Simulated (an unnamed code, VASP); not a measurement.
One calculation of PtS, two programs

File INCAR:

```
SYSTEM = PtS
PREC = Accurate ; ENCUT = 520
EDIFF = 1E-6 ; ISMEAR = 0
SIGMA = 0.05 ; LREAL = .False.
LASPH = .True. ; NELM = 60
ALGO = Fast ; ISIF = 2
LWAVE = .False. ; LCHARG = .False.
GGA = RP
```

Contents of KPOINTS:

```
regular mesh
0
Gamma
  8 8 5
  0 0 0
```

Contents of POSCAR:

```
PtS
1.0
    3.4944617300      0.0000000000      0.0000000000
    0.0000000000      3.4944617300      0.0000000000
    0.0000000000      0.0000000000      6.1162938900
Pt S
2 2
Direct
    0.0000000000      0.5000000000      0.0000000000
    0.5000000000      0.0000000000      0.5000000000
    0.0000000000      0.0000000000      0.2500000000
    0.0000000000      0.0000000000      0.7500000000
```

The input input.yaml:

```yaml
crystal:
  lattice:
    - [3.49446173, 0.0, 0.0]
    - [0.0, 3.49446173, 0.0]
    - [0.0, 0.0, 6.11629389]
  atoms:
    - { symbol: Pt, position: [0.0, 0.5, 0.0] }
    - { symbol: Pt, position: [0.5, 0.0, 0.5] }
    - { symbol: S, position: [0.0, 0.0, 0.25] }
    - { symbol: S, position: [0.0, 0.0, 0.75] }
hamiltonian:
  xc: rpbe
  pseudopotentials: { kind: paw }
kpoints:
  mp_grid: { grid: [8, 8, 5] }
scf:
  occupations: { method: gaussian, width: 0.05 }
output:
  forces: true
  stress: true
  eigenvalues: true
```

The cell comes from a database or a generator and needn't be the stable form of this composition.

Alike in both runs: task single point; functional RPBE; k mesh 8 × 8 × 5; occupations gaussian, width 0.05 eV; no spin polarisation.

```csv
,VASP,unnamed code
version,VASP 6.6.1,unnamed code
potentials or method,"VASP PAW PBE potentials, release 54 (Pt, S)",unnamed-code PAW
plane-wave cutoff (eV),520,420
valence electrons in the cell,32,48
```

|  | VASP | unnamed code | unnamed code less VASP |
| --- | --- | --- | --- |
| gap on the k mesh at the Fermi level (eV) | 0.43 | 0.49 | +0.061 |
| least direct gap on the mesh (eV) | 0.43 | 0.49 | +0.061 |
| pressure (GPa) | 5.0 | 5.4 | +0.43 |
| largest component of the traceless stress (GPa) | 0.06 | 0.03 | -0.035 |

The two sets of potentials don't hold the same shells in valence.

Caveats: spin-orbit coupling is left out, which moves the levels of the heavy elements; the PAW data sets were made with another functional, which shifts forces and pressure a little (VASP); an odd mesh through Γ misses points on the zone boundary, where band edges often lie (VASP); odd divisions of the mesh miss points on the zone boundary, where band edges often lie, so the gap on the mesh can be too wide (unnamed code); the PAW data sets come from PBE, with cores solved anew for the run's functional, which leaves a small shift of forces and pressure (unnamed code).

Time and hardware:

- unnamed code: 4.2 s of wall time on 1 thread of an Intel Xeon at 2.3 GHz, started by `dft run input.yaml --threads 1 --pin off --max-ram 3584MiB --backend cpu --events-out ev --progress --plain --runs-dir out`.

Each time is that of a single run on a host shared with other jobs, which can slow it. A run may also have computed things that aren't shown. The unnamed code was a development build.
